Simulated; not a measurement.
Crystal: MnAu.

```
Au Mn
1.0
     3.18872    0.00000    0.00000
     0.00000    3.18872    0.00000
     0.00000    0.00000    3.30986
Au Mn
1 1
Direct
  0.00000 0.00000 0.00000
  0.50000 0.50000 0.50000
```

The cell comes from a database or a generator and needn't be the stable form of this composition.

Base run:

```yaml
Program: an electronic-structure code
Functional: PBEsol
Potentials_or_basis: built-in PAW
Cutoff: 420 eV
Density_cutoff: 1680 eV
k_mesh: 8 × 8 × 8
Occupations: fermi-dirac, width 0.05 eV
Spin: non-collinear spin, ferromagnetic start, spin-orbit coupling
Starting_moments: "[[0.0, 0.0, 0.0], [2.309, 2.309, 2.309]] μB"
```

Its results: band gap on the k mesh none (metal or under the smearing width); pressure -8.8 GPa; net moment 4.10 μB per cell.

Problem. The run is repeated on the same cell with these changes: spin from non-collinear spin, ferromagnetic start, spin-orbit coupling to collinear spin, ferromagnetic start; potential files from those of the base run to others of the same set; moments at the start from [0.0, 0.0, 0.0, 2.31, 2.31, 2.31] to [0.0, 4.0]. What comes out?

Solution. Band gap on the k mesh none (metal or under the smearing width); pressure -7.8 GPa; net moment 4.11 μB per cell; site moments Au +0.08; Mn +3.93 μB.

Caveats: the PAW data sets come from PBE, with cores solved anew for the run's functional, which leaves a small shift of forces and pressure.

Not every run made on this cell is shown here.

Wall time of the runs with 2 atoms in the input: PBEsol band structure, 9.4 s; PBEsol band structure with spin-orbit coupling, 2 min. They ran on 2 threads of Arm Neoverse V1. Launch command: `dft run input.yaml --threads 2 --pin off --max-ram 5632MiB --backend cpu --events-out ev --progress --plain --runs-dir out`. The times give a sense of scale, and aren't a controlled comparison. The hosts were shared, so the times are rough. The program was a development build.
